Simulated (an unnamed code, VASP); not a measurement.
Given: the input of a run of the unnamed code on VH2.

Contents of input.yaml:

```yaml
crystal:
  lattice:
    - [0.0, 2.1066383539, 2.1066383539]
    - [2.1066383539, 0.0, 2.1066383539]
    - [2.1066383539, 2.1066383539, 0.0]
  atoms:
    - { symbol: V, position: [0.0, 0.0, 0.0], spin: 2.0 }
    - { symbol: H, position: [0.75, 0.75, 0.75] }
    - { symbol: H, position: [0.25, 0.25, 0.25] }
hamiltonian:
  xc: pbe
  pseudopotentials: { kind: paw }
magnetization:
  spin_polarized: true
kpoints:
  mp_grid: { grid: [11, 11, 11] }
scf:
  occupations: { method: fermi_dirac, width: 0.05 }
output:
  forces: true
  stress: true
  eigenvalues: true
```

Potentials or basis: unnamed-code PAW.

Command:

```bash
$ dft run input.yaml --threads 2 --pin off --max-ram 5120MiB --backend cpu --events-out ev --progress --plain --runs-dir out
```

Problem. Set up the same calculation for VASP 6.6.1. Potentials there: VASP PAW PBE potentials, release 64 (V_sv, H).

Solution. As run (the cutoff follows the program's own potentials):

File INCAR:

```
SYSTEM = VH2
ALGO     = Normal         ! electronic algorithm
EDIFF    = 1E-7           ! SCF threshold, eV
ENCUT    = 520            ! plane-wave cutoff, eV
GGA      = PE             ! functional
ISIF     = 2              ! what is computed and relaxed
ISMEAR   = -1             ! smearing method
ISPIN    = 2              ! spin polarisation
LASPH    = .TRUE.         ! aspherical terms in the spheres
LCHARG   = .FALSE.        ! write CHGCAR
LMAXMIX  = 4              ! l up to which the mixer works
LORBIT   = 11             ! projections on sites
LREAL    = .FALSE.        ! projectors in reciprocal space
LWAVE    = .FALSE.        ! write WAVECAR
MAGMOM   = 2 0 0          ! initial moments
NBANDS   = 18             ! bands
NELM     = 120            ! most SCF steps
PREC     = Accurate       ! precision mode
SIGMA    = 0.05           ! smearing width, eV
```

Contents of KPOINTS:

```
k-points
0
G
  11 11 11
  0 0 0
```

File POSCAR:

```
VH2
1.0
    0.0000000000      2.1066383539      2.1066383539
    2.1066383539      0.0000000000      2.1066383539
    2.1066383539      2.1066383539      0.0000000000
V H
1 2
Direct
    0.0000000000      0.0000000000      0.0000000000
    0.7500000000      0.7500000000      0.7500000000
    0.2500000000      0.2500000000      0.2500000000
```

Potentials or basis: VASP PAW PBE potentials, release 64 (V_sv, H).

Launch:

```sh
$ cat potpaw_PBE.64/V_sv/POTCAR potpaw_PBE.64/H/POTCAR > POTCAR
$ mpirun -np 1 vasp_std > vasp.out
```

Both were run:

|  | VASP | unnamed code | unnamed code less VASP |
| --- | --- | --- | --- |
| gap on the k mesh at the Fermi level (eV) | none | none | - |
| pressure (GPa) | -0.3 | -0.4 | -0.10 |
| net moment per atom (μB) | 0.00 | 0.00 | 0.000 |

A gap of «none» marks a metal or a gap that the smearing closes.

Caveats: the pressure holds a Pulay correction of +0.3 GPa for the finite cutoff (unnamed code); the starting moments weren't kept (unnamed code).

How long it took:

|  | unnamed code | VASP |
| --- | --- | --- |
| wall time | 1.4 s | not given |
| run on | 2 threads | 1 core |
| processor | Arm Neoverse V2 | Intel Xeon Platinum 8559C (Emerald Rapids) |
| launch command | `dft run input.yaml --threads 2 --pin off --max-ram 5120MiB --backend cpu --events-out ev --progress --plain --runs-dir out` | `mpirun -np 1 vasp_std > vasp.out` |

Each run was timed once on a host shared with other jobs, which can slow it. A time includes anything else that the run computed. The unnamed code was a development build. These times show the scale of the cost.
